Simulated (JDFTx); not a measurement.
# CsI (Fm-3m) in JDFTx: equation of state

Aim: energy against volume of CsI in PBE, for its equilibrium volume and stiffness.

All numbers are computed with JDFTx 1.7.0 (patched build); they aren't measurements. Logs are shortened: lines on timing, memory, paths and dates and some standing lists are left out, and cuts for length are marked. The log counts tension as positive stress, the text compression.

**1. The crystal as given**

Symmetry: Fm-3m, No. 225, cubic system. Conventional cell: a = 7.810 Å, b = 7.810 Å, c = 7.810 Å, α = 90.00°, β = 90.00°, γ = 90.00°. Cs (site symmetry m-3m) has 6 I at 3.91 Å as nearest neighbours. Around I (site symmetry m-3m) lie 6 Cs at 3.91 Å.

The cell comes from a database or a generator and needn't be the stable form of this composition.

**2. Equation of state, PBE, 55.98 Å³/atom (volume scaled by 0.94)**

CsI.in

```
lattice \
    0.0000000000     7.2288890547     7.2288890547 \
    7.2288890547     0.0000000000     7.2288890547 \
    7.2288890547     7.2288890547     0.0000000000
coords-type Lattice
ion Cs     0.0000000000     0.0000000000     0.0000000000 1
ion I      0.5000000000     0.5000000000     0.5000000000 1

ion-species pseudo/Cs.upf
ion-species pseudo/I.upf
elec-cutoff 35
elec-ex-corr gga-PBE
kpoint-folding 6 6 6
elec-smearing Fermi 0.0018374661
elec-n-bands 14
electronic-SCF nIterations 100 energyDiffThreshold 1e-08
electronic-minimize nIterations 30 energyDiffThreshold 1e-7
forces-output-coords Cartesian

dump-name run.$VAR
dump End Ecomponents EigStats BandEigs Kpoints Forces Stress
```

Potentials or basis: PseudoDojo-SR-PBE-0.5-standard.

Launch:

```console
> jdftx -c 1 -i CsI.in -o CsI.out
```

Log:

```text
*************** JDFTx 1.7.0 (patched build) ***************

Input parsed successfully to the following command list (including defaults):

basis kpoint-dependent
coords-type Lattice
core-overlap-check vector
coulomb-interaction Periodic
davidson-band-ratio 1.1
dump End Forces BandEigs EigStats Ecomponents Stress Kpoints
dump-name run.$VAR
elec-cutoff 35
elec-eigen-algo Davidson
elec-ex-corr gga-PBE
elec-n-bands 14 1
elec-smearing Fermi 0.00183747
electronic-minimize  \
	dirUpdateScheme      FletcherReeves \
	linminMethod         DirUpdateRecommended \
	nIterations          30 \
	history              15 \
	knormThreshold       0 \
	maxThreshold         no \
	energyDiffThreshold  1e-07 \
	nEnergyDiff          2 \
	convergeAll          no \
	alphaTstart          1 \
	alphaTmin            1e-10 \
	updateTestStepSize   yes \
	alphaTreduceFactor   0.1 \
	alphaTincreaseFactor 3 \
	nAlphaAdjustMax      3 \
	wolfeEnergy          0.0001 \
	wolfeGradient        0.9 \
	abortOnFailedStep    no \
	fdTest               no
electronic-scf  \
	nIterations	100 \
	energyDiffThreshold	1e-08 \
	residualThreshold	1e-07 \
	mixFraction	0.5 \
	qMetric	0.8 \
	history	10 \
	nEigSteps	2 \
	eigDiffThreshold	1e-08 \
	mixedVariable	Density \
	qKerker	0.8 \
	qKappa	-1 \
	verbose	no \
	mixFractionMag	1.5
exchange-regularization WignerSeitzTruncated
fluid None
fluid-ex-corr lda-TF lda-PZ
fluid-gummel-loop 10 1.000000e-05
fluid-minimize  \
	dirUpdateScheme      PolakRibiere \
	linminMethod         DirUpdateRecommended \
	nIterations          100 \
	history              15 \
	knormThreshold       0 \
	maxThreshold         no \
	energyDiffThreshold  0 \
	nEnergyDiff          2 \
	convergeAll          no \
	alphaTstart          1 \
	alphaTmin            1e-10 \
	updateTestStepSize   yes \
	alphaTreduceFactor   0.1 \
	alphaTincreaseFactor 3 \
	nAlphaAdjustMax      3 \
	wolfeEnergy          0.0001 \
	wolfeGradient        0.9 \
	abortOnFailedStep    no \
	fdTest               no
fluid-solvent H2O 55.338 ScalarEOS \
	epsBulk 78.4 \
	pMol 0.92466 \
	epsInf 1.77 \
	Pvap 1.06736e-10 \
	sigmaBulk 4.62e-05 \
	Rvdw 2.61727 \
	Res 1.42 \
	tauNuc 343133 \
	poleEl 15 7 1
forces-output-coords Cartesian
ion Cs   0.000000000000000   0.000000000000000   0.000000000000000 1
ion I   0.500000000000000   0.500000000000000   0.500000000000000 1
ion-species pseudo/Cs.upf
ion-species pseudo/I.upf
ion-width 0
ionic-minimize  \
	dirUpdateScheme      L-BFGS \
	linminMethod         DirUpdateRecommended \
	nIterations          0 \
	history              15 \
	knormThreshold       0.0001 \
	maxThreshold         no \
	energyDiffThreshold  1e-06 \
	nEnergyDiff          2 \
	convergeAll          no \
	alphaTstart          1 \
	alphaTmin            1e-10 \
	updateTestStepSize   yes \
	alphaTreduceFactor   0.1 \
	alphaTincreaseFactor 3 \
	nAlphaAdjustMax      3 \
	wolfeEnergy          0.0001 \
	wolfeGradient        0.9 \
	abortOnFailedStep    no \
	fdTest               no
kpoint   0.000000000000   0.000000000000   0.000000000000  1.00000000000000
kpoint-folding 6 6 6
latt-move-scale 1 1 1
latt-scale 1 1 1
lattice  \
	   0.000000000000000    7.228889054700000    7.228889054700000  \
	   7.228889054700000    0.000000000000000    7.228889054700000  \
	   7.228889054700000    7.228889054700000    0.000000000000000
lattice-minimize  \
	dirUpdateScheme      L-BFGS \
	linminMethod         DirUpdateRecommended \
	nIterations          0 \
	history              15 \
	knormThreshold       0 \
	maxThreshold         no \
	energyDiffThreshold  1e-06 \
	nEnergyDiff          2 \
	convergeAll          no \
	alphaTstart          1 \
	alphaTmin            1e-10 \
	updateTestStepSize   yes \
	alphaTreduceFactor   0.1 \
	alphaTincreaseFactor 3 \
	nAlphaAdjustMax      3 \
	wolfeEnergy          0.0001 \
	wolfeGradient        0.9 \
	abortOnFailedStep    no \
	fdTest               no
lcao-params -1 1e-06 0.00183747
pcm-variant GLSSA13
perturb-minimize  \
	nIterations            0 \
	algorithm              MINRES \
	residualTol            0.0001 \
	residualDiffThreshold  0.0001 \
	CGBypass               no \
	recomputeResidual      no
spintype no-spin
subspace-rotation-factor 1 yes
symmetries automatic
symmetry-threshold 0.0001

---------- Setting up symmetries ----------
[... 5 lines left out ...]
---------- Initializing the Grid ----------
R =
[            0      7.22889      7.22889  ]
[      7.22889            0      7.22889  ]
[      7.22889      7.22889            0  ]
unit cell volume = 755.518
G =
[  -0.434589   0.434589   0.434589  ]
[   0.434589  -0.434589   0.434589  ]
[   0.434589   0.434589  -0.434589  ]
Minimum fftbox size, Smin = [  56  56  56  ]
Chosen fftbox size, S = [  56  56  56  ]

---------- Exchange Correlation functional ----------
Initalized PBE GGA exchange.
Initalized PBE GGA correlation.

---------- Setting up pseudopotentials ----------
Width of ionic core gaussian charges (only for fluid interactions / plotting) set to 0

Reading pseudopotential file 'pseudo/Cs.upf':
  'Cs' pseudopotential, 'PBE' functional
  Generated using ONCVPSP code by D. R. Hamann
  9 valence electrons, 3 orbitals, 8 projectors, 1001 radial grid points, with lMax = 3
    5S    l: 0   occupation:  2.0   eigenvalue: -0.982388
    5P    l: 1   occupation:  6.0   eigenvalue: -0.496786
    6S    l: 0   occupation:  1.0   eigenvalue: -0.076670
  WARNING: large normalization error in atomic orbital 2s (integral: 0.961980).
  Core radius for overlap checks: 2.04 bohrs.

Reading pseudopotential file 'pseudo/I.upf':
  'I' pseudopotential, 'PBE' functional
  Generated using ONCVPSP code by D. R. Hamann
  7 valence electrons, 2 orbitals, 8 projectors, 1001 radial grid points, with lMax = 3
    5S    l: 0   occupation:  2.0   eigenvalue: -0.639713
    5P    l: 1   occupation:  5.0   eigenvalue: -0.260404
  Core radius for overlap checks: 2.22 bohrs.

Initialized 2 species with 2 total atoms.

Folded 1 k-points by 6x6x6 to 216 k-points.

---------- Setting up k-points, bands, fillings ----------
Reduced to 16 k-points under symmetry.
Computing the number of bands and number of electrons
Calculating initial fillings.
nElectrons:  16.000000   nBands: 14   nStates: 16

----- Setting up reduced wavefunction bases (one per k-point) -----
average nbasis = 7472.255 , ideal nbasis = 7472.067

---------- Setting up ewald sum ----------
Optimum gaussian width for ewald sums = 3.283236 bohr.
Real space sum over 1331 unit cells with max indices [  5  5  5  ]
Reciprocal space sum over 2197 terms with max indices [  6  6  6  ]

---------- Allocating electronic variables ----------
Initializing wave functions:  linear combination of atomic orbitals
Note: number of bands (14) exceeds available atomic orbitals (9)
Cs pseudo-atom occupations:   s ( 2 1 )  p ( 6 )
I pseudo-atom occupations:   s ( 2 )  p ( 5 )
	FillingsUpdate:  mu: +0.186474426  nElectrons: 16.000000
LCAOMinimize: Iter:   0  F: -32.1454814685212114  |grad|_K:  2.130e-03  alpha:  1.000e+00
	FillingsUpdate:  mu: +0.181882174  nElectrons: 16.000000
LCAOMinimize: Iter:   1  F: -32.1514671359883266  |grad|_K:  9.655e-05  alpha:  7.982e-01  linmin:  1.871e-01  cgtest: -8.470e-01
	FillingsUpdate:  mu: +0.181880638  nElectrons: 16.000000
[... 6 lines of inner loops ...]
LCAOMinimize: Iter:   4  F: -32.1514780886668419  |grad|_K:  1.267e-07  alpha:  9.722e-01  linmin: -5.944e-04  cgtest:  2.354e-03
	FillingsUpdate:  mu: +0.182078671  nElectrons: 16.000000
LCAOMinimize: Iter:   5  F: -32.1514780886905811  |grad|_K:  8.891e-09  alpha:  9.412e-01  linmin:  1.975e-03  cgtest: -1.560e-02
LCAOMinimize: Converged (|Delta F|<1.000000e-06 for 2 iters).

-------- Electronic minimization -----------
Will mix electronic density at each iteration.
	FillingsUpdate:  mu: +0.182078671  nElectrons: 16.000000
	FillingsUpdate:  mu: +0.157707453  nElectrons: 16.000000
SCF: Cycle:  0   F: -32.168313078567174   dF: -1.683e-02   |Residual|: 6.956e-02   |deigs|: 1.581e-01
	FillingsUpdate:  mu: +0.156475609  nElectrons: 16.000000
SCF: Cycle:  1   F: -32.178352367234197   dF: -1.004e-02   |Residual|: 2.823e-02   |deigs|: 1.617e-02
	FillingsUpdate:  mu: +0.100000000  nElectrons: 16.000000
SCF: Cycle:  2   F: -32.180878836331964   dF: -2.526e-03   |Residual|: 5.999e-03   |deigs|: 7.499e-03
	FillingsUpdate:  mu: +0.100000000  nElectrons: 16.000000
SCF: Cycle:  3   F: -32.180930613866849   dF: -5.178e-05   |Residual|: 1.104e-03   |deigs|: 1.407e-03
	FillingsUpdate:  mu: +0.100000000  nElectrons: 16.000000
SCF: Cycle:  4   F: -32.180948039874117   dF: -1.743e-05   |Residual|: 5.926e-04   |deigs|: 6.211e-04
	FillingsUpdate:  mu: +0.100000000  nElectrons: 16.000000
SCF: Cycle:  5   F: -32.180955525943112   dF: -7.486e-06   |Residual|: 2.695e-04   |deigs|: 2.903e-04
	FillingsUpdate:  mu: +0.100000000  nElectrons: 16.000000
SCF: Cycle:  6   F: -32.180958888069199   dF: -3.362e-06   |Residual|: 9.667e-05   |deigs|: 1.289e-04
	FillingsUpdate:  mu: +0.100000000  nElectrons: 16.000000
SCF: Cycle:  7   F: -32.180961732242537   dF: -2.844e-06   |Residual|: 5.375e-05   |deigs|: 1.563e-04
	FillingsUpdate:  mu: +0.100000000  nElectrons: 16.000000
SCF: Cycle:  8   F: -32.180963156150810   dF: -1.424e-06   |Residual|: 8.715e-05   |deigs|: 7.205e-05
	FillingsUpdate:  mu: +0.100000000  nElectrons: 16.000000
SCF: Cycle:  9   F: -32.180964576663968   dF: -1.421e-06   |Residual|: 1.529e-05   |deigs|: 8.448e-05
	FillingsUpdate:  mu: +0.100000000  nElectrons: 16.000000
SCF: Cycle: 10   F: -32.180965094648805   dF: -5.180e-07   |Residual|: 1.853e-05   |deigs|: 3.351e-05
	FillingsUpdate:  mu: +0.100000000  nElectrons: 16.000000
SCF: Cycle: 11   F: -32.180965752368820   dF: -6.577e-07   |Residual|: 8.664e-06   |deigs|: 4.256e-05
	FillingsUpdate:  mu: +0.100000000  nElectrons: 16.000000
SCF: Cycle: 12   F: -32.180965977015148   dF: -2.246e-07   |Residual|: 1.251e-05   |deigs|: 1.985e-05
	FillingsUpdate:  mu: +0.100000000  nElectrons: 16.000000
SCF: Cycle: 13   F: -32.180966279853294   dF: -3.028e-07   |Residual|: 2.423e-05   |deigs|: 2.358e-05
	FillingsUpdate:  mu: +0.100000000  nElectrons: 16.000000
SCF: Cycle: 14   F: -32.180966391807111   dF: -1.120e-07   |Residual|: 2.655e-05   |deigs|: 1.181e-05
	FillingsUpdate:  mu: +0.100000000  nElectrons: 16.000000
SCF: Cycle: 15   F: -32.180966525606721   dF: -1.338e-07   |Residual|: 3.478e-05   |deigs|: 1.614e-05
	FillingsUpdate:  mu: +0.100000000  nElectrons: 16.000000
SCF: Cycle: 16   F: -32.180966576666208   dF: -5.106e-08   |Residual|: 2.944e-05   |deigs|: 7.374e-06
	FillingsUpdate:  mu: +0.100000000  nElectrons: 16.000000
SCF: Cycle: 17   F: -32.180966643470320   dF: -6.680e-08   |Residual|: 3.206e-05   |deigs|: 1.183e-05
	FillingsUpdate:  mu: +0.100000000  nElectrons: 16.000000
SCF: Cycle: 18   F: -32.180966668818328   dF: -2.535e-08   |Residual|: 3.595e-05   |deigs|: 4.943e-06
	FillingsUpdate:  mu: +0.100000000  nElectrons: 16.000000
SCF: Cycle: 19   F: -32.180966699242092   dF: -3.042e-08   |Residual|: 3.763e-05   |deigs|: 5.282e-06
	FillingsUpdate:  mu: +0.100000000  nElectrons: 16.000000
SCF: Cycle: 20   F: -32.180966711228002   dF: -1.199e-08   |Residual|: 3.951e-05   |deigs|: 2.900e-06
	FillingsUpdate:  mu: +0.100000000  nElectrons: 16.000000
SCF: Cycle: 21   F: -32.180966726403334   dF: -1.518e-08   |Residual|: 4.152e-05   |deigs|: 4.532e-06
	FillingsUpdate:  mu: +0.100000000  nElectrons: 16.000000
SCF: Cycle: 22   F: -32.180966733278517   dF: -6.875e-09   |Residual|: 4.116e-05   |deigs|: 1.888e-06
	FillingsUpdate:  mu: +0.100000000  nElectrons: 16.000000
SCF: Cycle: 23   F: -32.180966740512737   dF: -7.234e-09   |Residual|: 3.997e-05   |deigs|: 2.166e-06
SCF: Converged (|Delta E|<1.000000e-08 for 2 iters).

Setting wave functions to eigenvectors of Hamiltonian

# Stress tensor in Cartesian coordinates [Eh/a0^3]:
[ -2.65537e-05            0            0  ]
[            0 -2.65537e-05            0  ]
[            0            0 -2.65537e-05  ]

# Ionic positions in lattice coordinates:
ion Cs   0.000000000000000   0.000000000000000   0.000000000000000 1
ion I   0.500000000000000   0.500000000000000   0.500000000000000 1

# Forces in Cartesian coordinates:
force Cs  -0.000000000000000  -0.000000000000000   0.000000000000000 1
force I  -0.000000000000000  -0.000000000000000  -0.000000000000000 1

# Energy components:
   Eewald =      -25.3613801365776830
       EH =        5.1968292556979785
     Eloc =      -18.9261704354821561
      Enl =        5.2066696963410690
      Exc =      -10.9035482110070649
 Exc_core =        4.2485695015102740
       KE =        8.3580635890051997
-------------------------------------
     Etot =      -32.1809667405123889
       TS =        0.0000000000003470
-------------------------------------
        F =      -32.1809667405127371

IonicMinimize: Iter:   0  F: -32.180966740512737  |grad|_K:       -nan
IonicMinimize: None of the convergence criteria satisfied after 0 iterations.

#--- Lowdin population analysis ---
# oxidation-state Cs +0.706
# oxidation-state I -0.644

Dumping 'run.eigStats' ...
	eMin: -0.673205 at state 0 ( [ +0.000000 +0.000000 +0.000000 ] spin 0 )
	HOMO: +0.055778 at state 0 ( [ +0.000000 +0.000000 +0.000000 ] spin 0 )
	mu  : +0.100000
	LUMO: +0.203977 at state 0 ( [ +0.000000 +0.000000 +0.000000 ] spin 0 )
	eMax: +0.385248 at state 14 ( [ +0.166667 +0.333333 -0.333333 ] spin 0 )
	HOMO-LUMO gap: +0.148199
	Optical gap  : +0.148199 at state 0 ( [ +0.000000 +0.000000 +0.000000 ] spin 0 )
Done!
[note: mu as printed may lie anywhere between the filled and the empty levels]
```

It took 1.9 min on 1 thread of Intel Xeon Platinum 8488C (Sapphire Rapids), shared host; peak memory 0.21 GiB.

Results:

| Property | Result |
| --- | --- |
| Free energy | -875.6887 eV |
| Pressure | 0.8 GPa |
| Band gap on the k mesh | 4.03 eV, direct |
| Loewdin charges | Cs +0.71; I -0.64 e |

Caveat: the empty levels aren't tightly converged; spin-orbit coupling is left out, which moves the levels of the heavy elements.

**3. Equation of state, PBE, 57.17 Å³/atom (volume scaled by 0.96)**

CsI.in: that of step 2 with these lines changed.

```diff
@@ -1,5 +1,5 @@
 lattice \
-    0.0000000000     7.2288890547     7.2288890547 \
-    7.2288890547     0.0000000000     7.2288890547 \
-    7.2288890547     7.2288890547     0.0000000000
+    0.0000000000     7.2797984014     7.2797984014 \
+    7.2797984014     0.0000000000     7.2797984014 \
+    7.2797984014     7.2797984014     0.0000000000
 coords-type Lattice
@@ -20,2 +20,2 @@
 dump-name run.$VAR
-dump End Ecomponents EigStats BandEigs Kpoints Forces Stress
+dump End Ecomponents EigStats BandEigs Kpoints Forces Stress ElecDensity Dtot KEdensity
```

Potentials or basis: PseudoDojo-SR-PBE-0.5-standard.

Launch:

```console
> jdftx -c 1 -i CsI.in -o CsI.out
```

Wall time 1.9 min (1 thread of Intel Xeon Platinum 8488C (Sapphire Rapids), shared host); peak memory 0.2 GiB.

Results (log left out):

```yaml
Free_energy: -875.6986 eV
Pressure: 0.5 GPa
Band_gap_on_the_k_mesh: 3.99 eV, direct
Loewdin_charges: Cs +0.71; I -0.65 e
```

Caveat: the empty levels aren't tightly converged; spin-orbit coupling is left out, which moves the levels of the heavy elements.

[end of part 1 of 2]
